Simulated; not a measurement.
**Comparing deformations in Mo**

Level of theory: DFT PBE, scalar-relativistic, plane waves, PAW. Settings: plane waves to 420 eV, k-mesh 26×26×26 (Γ-centred), Gaussian smearing 0.15 eV. No spin polarisation. Energies are free energies at this smearing, counted from the undisturbed cell; pressure is positive in compression.

Zero of the scan (relaxed at this level; with this scan's settings it stands at 0.1 GPa):

```
Mo
1.0
    -1.58022    1.58022    1.58022
     1.58022   -1.58022    1.58022
     1.58022    1.58022   -1.58022
Mo
1
Direct
  0.00000 0.00000 0.00000
```

The cell is strained by ε times a Voigt pattern (xx, yy, zz, yz, xz, xy; engineering shear) with fractional coordinates fixed. τ = (1/V0) dE/dε comes from the stress tensor. Of each scan, only the three points used here are listed.

```csv
pattern,ε,τ (GPa)
"(0, 0, 0, 0, 1, 0)",-0.0050,-0.50
"(0, 0, 0, 0, 1, 0)",0.0000,0.00
"(0, 0, 0, 0, 1, 0)",0.0025,0.25
"(0, 1, 0, 0, 0, 0)",-0.0100,-4.93
"(0, 1, 0, 0, 0, 0)",0.0000,-0.10
"(0, 1, 0, 0, 0, 0)",0.0100,4.41
```

Question: Which constants do the scans give, and which deformation costs least for the same size of strain tensor?

Answer: The slope dτ/dε at zero (parabola through three points) is pᵀCp: (0, 0, 0, 0, 1, 0) gives C44 = 100 GPa; (0, 1, 0, 0, 0, 0) gives C11 = 467 GPa. The size of the strain tensor, ε:ε, is ε² times 0.5, 1.0. Per unit of it the stiffnesses are 201, 467 GPa, so (0, 0, 0, 0, 1, 0) is the softest of these: at ε:ε = (1 %)² the quadratic term costs 0.99 meV/atom against 2.30 for the stiffest. These are clamped-ion values.

In a metal these slopes depend on the k mesh and the smearing.

Cost: 18 runs of about 2.4 core-minutes in all, on Intel Xeon 6975P-C (Granite Rapids) (shared hosts).